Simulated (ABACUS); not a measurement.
Crystal: ZrS3.

```
Zr S
1.0
     5.17848    0.00000    0.00000
     0.00000    3.65162    0.00000
    -1.18822    0.00000    9.12082
Zr S
2 6
Direct
  0.71524 0.25000 0.34821
  0.28476 0.75000 0.65179
  0.47662 0.75000 0.17619
  0.52338 0.25000 0.82381
  0.76214 0.75000 0.55279
  0.23786 0.25000 0.44721
  0.12574 0.25000 0.82409
  0.87426 0.75000 0.17591
```

The cell comes from a database or a generator and needn't be the stable form of this composition.

| Property | Result |
| --- | --- |
| Program | ABACUS 3.10.1 |
| Task | relaxation of cell and atoms |
| Functional | PBEsol |
| Potentials or basis | SG15 ONCV 1.2 PBE |
| Cutoff | 898 eV |
| Density cutoff | 3592 eV |
| Basis | plane waves |
| k mesh | 4 × 5 × 2 |
| Occupations | fermi-dirac, width 0.05 eV |
| Spin | no spin polarisation |

At the start: pressure -1.7 GPa; volume 21.56 Å³/atom.

Task: How do energy, volume and symmetry change on relaxing?

Result: Over 32 steps the energy falls by 6.9 meV/atom and the volume is 20.72 Å³/atom (-3.9 %); space group P2_1/m (No. 11, to 0.05 Å).

The path:
```tsv
step	energy change (eV)	largest force (eV/Å)	pressure (GPa)	volume (Å³)
1	0.0000	0.4685	-1.66	172.47
2	-0.0124	0.2768	-1.84	172.27
3	-0.0273	0.1442	-1.92	171.54
4	-0.0337	0.1949	-1.69	170.89
5	-0.0430	0.2071	-0.98	169.52
6	-0.0474	0.1348	-0.39	168.66
7	-0.0498	0.0837	-0.04	168.24
8	-0.0509	0.0913	0.03	168.12
9	-0.0519	0.0865	0.01	168.01
10	-0.0526	0.0701	-0.06	167.87
11	-0.0530	0.0866	-0.12	167.72
12	-0.0534	0.0774	-0.17	167.55
13	-0.0539	0.0622	-0.18	167.35
14	-0.0544	0.0653	-0.16	167.13
15	-0.0547	0.0525	-0.11	167.00
16	-0.0549	0.0378	-0.05	166.93
17	-0.0550	0.0194	-0.02	166.89
18	-0.0550	0.0150	-0.01	166.86
19	-0.0550	0.0103	-0.01	166.82
20	-0.0550	0.0132	-0.02	166.79
21	-0.0551	0.0214	-0.04	166.71
22	-0.0552	0.0305	-0.05	166.62
23	-0.0552	0.0287	-0.05	166.50
24	-0.0553	0.0144	-0.04	166.44
25	-0.0553	0.0062	-0.03	166.44
26	-0.0553	0.0078	-0.02	166.45
27	-0.0553	0.0138	-0.01	166.44
28	-0.0554	0.0255	0.01	166.38
29	-0.0554	0.0344	0.02	166.23
30	-0.0554	0.0310	0.02	165.99
31	-0.0553	0.0159	0.01	165.80
32	-0.0553	0.0063	0.00	165.77
```

Final structure:
```xyz
8
Lattice="5.0959 0.0000 0.0052 0.0000 3.6123 0.0000 -1.1601 0.0000 9.0044" Properties=species:S:1:pos:R:3 pbc="T T T"
Zr    3.2420    0.9031    3.1299
Zr    0.6938    2.7092    5.8797
S     2.1957    2.7092    1.5760
S     1.7401    0.9031    7.4337
S     3.2423    2.7092    4.9989
S     0.6935    0.9031    4.0108
S    -0.3503    0.9031    7.4335
S     4.2861    2.7092    1.5761
```

Caveat: the potentials were made for another functional, which shifts forces and pressure; this functional lacks dispersion, which binds the layers, so the pressure and a relaxed spacing across them are unreliable.

The PBEsol cell relaxation behind this (8 atoms in its input) took 19 min (wall time) on 4 MPI ranks of Intel Xeon 6975P-C (Granite Rapids). The host was shared with other jobs, which can slow a run.
